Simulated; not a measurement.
Response of LuN to small distortions

```
Lu N
1.0
     0.00000    2.38300    2.38300
     2.38300    0.00000    2.38300
     2.38300    2.38300    0.00000
Lu N
1 1
Direct
  0.00000 0.00000 0.00000
  0.50000 0.50000 0.50000
```

Atom numbers follow the list: Lu1, N2.

Conventional cell: a = 4.766 Å, b = 4.766 Å, c = 4.766 Å, α = 90.00°, β = 90.00°, γ = 90.00°. Lu (atom 1) is surrounded by 6 N at 2.38 Å. Around N (atom 2) lie 6 Lu at 2.38 Å.

The cell is COD entry 9008670, as deposited and not checked against the literature; nothing was relaxed.

Spin–orbit coupling is left out, though it moves levels of the heavy atoms by tenths of an eV or more.

Method: DFT, PBE, all-electron PAW with datasets made for the crystal, scalar-relativistic.

Sampling and basis: a Γ-centred 9×9×9 k mesh, Fermi–Dirac smearing of 0.03 eV, cutoff 360 eV (chosen by the program for this cell), no spin polarisation.

The unchanged cell is at -0.42 GPa, so energy changes include a term −P ΔV where the volume moves.

In a metal, stresses and small energies carry noise from the k mesh.

x, y and z are the Cartesian axes of the cell as listed; fractional coordinates follow a strain, and an engineering shear is twice the off-diagonal strain component.

With z strained by -2 % at fixed volume: energy change +7 meV/atom; stress change (xx, yy, zz, yz, xz, xy) -2.53, -2.53, 6.20, 0.00, 0.00, 0.00 GPa, compression positive.

**Question.** With this change (x and y strained by -4 %, z held), what becomes of the energy and stress?

**Answer.** Energy change +64 meV/atom; stress change (xx, yy, zz, yz, xz, xy) 22.07, 22.07, 6.48, 0.00, 0.00, 0.00 GPa, compression positive.

**Question.** With this change (atom 2 (N) moved by (0.0289, 0.0289, 0.0289) Å), what becomes of the energy and stress and forces?

**Answer.** Energy change +1 meV/atom; stress change (xx, yy, zz, yz, xz, xy) 0.16, 0.16, 0.16, -0.02, -0.02, -0.02 GPa, compression positive; change of the force on N2 (-0.056, -0.056, -0.056) eV/Å.

**Question.** What force constant does this one finite step give for N2 along its displacement (all its periodic images move with it)?

**Answer.** k = −ΔF·u/|u|² = 1.95 eV/Å², so the force pulls the atom back.

Time and hardware: 4 timed runs behind this (inputs of 2 atoms) needed 10 to 26 s of wall time each, on one thread (processor not recorded). Launch command of the longest: `dft run input.yaml --threads 1 --pin off --max-ram 2048MiB --backend cpu --events-out ev --progress --plain --runs-dir out`. The program was a development build.
